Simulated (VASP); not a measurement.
## NdS under changes of volume

One of the cells (23.377 Å³/atom); the others are scaled copies at fixed shape and fractional positions:

```
Nd S
1.0
     0.00000    2.85931    2.85931
     2.85931    0.00000    2.85931
     2.85931    2.85931    0.00000
Nd S
1 1
Direct
  0.00000 0.00000 0.00000
  0.50000 0.50000 0.50000
```

- Program: VASP 6.6.1
- Functional: PBE
- Potentials or basis: VASP PAW PBE potentials, release 64 (Nd, S)
- Cutoff: 520 eV
- k mesh: 8 × 8 × 8
- Occupations: fermi-dirac, width 0.05 eV
- Spin: collinear spin, ferromagnetic start
- Starting moments: [3.0, 0.0] μB

```tsv
volume (Å³/atom)	energy over the lowest point (meV/atom)	pressure (GPa)	moment (μB per cell)
21.543	?	?	?
22.002	49.18	7.9	3.61
22.460	29.36	5.9	3.61
23.377	5.75	2.6	3.62
23.835	0.88	1.0	3.62
24.294	0.00	-0.3	3.63
```

Question: What does the run at 21.543 Å³/atom give?

Answer: Energy over the lowest point 75.12 meV/atom; pressure 10.1 GPa; moment 3.61 μB per cell.

Worked out: A Birch-Murnaghan fit of order 3 (a polynomial in V^(-2/3)) to the other rows has its minimum at 24.17 Å³/atom with B0 = V·E''(V) = 68 GPa and B' = 4.8. It gives 75.25 meV/atom at 21.543 Å³/atom, against the run's 75.12, and -dE/dV = 10.3 GPa, against 10.1. A straight line through the other rows of the moment, of slope 0.00837 μB per Å³/atom, extrapolates to 3.60 μB, against the run's 3.61.

Energies are extrapolated to zero smearing.

Caveats: the magnetic or orbital state may not be the lowest; without U or exact exchange the f levels are misplaced, which can shift volumes.

Run times: 6 timed runs behind this (PBE equation of state; inputs of 2 atoms) took 94 s to 2.3 min of wall time each (median 1.7 min), on one MPI rank of Intel Xeon Platinum 8488C (Sapphire Rapids). Launch command: `mpirun -np 1 vasp_std > vasp.out`. The hosts were shared with other jobs, which can slow a run.
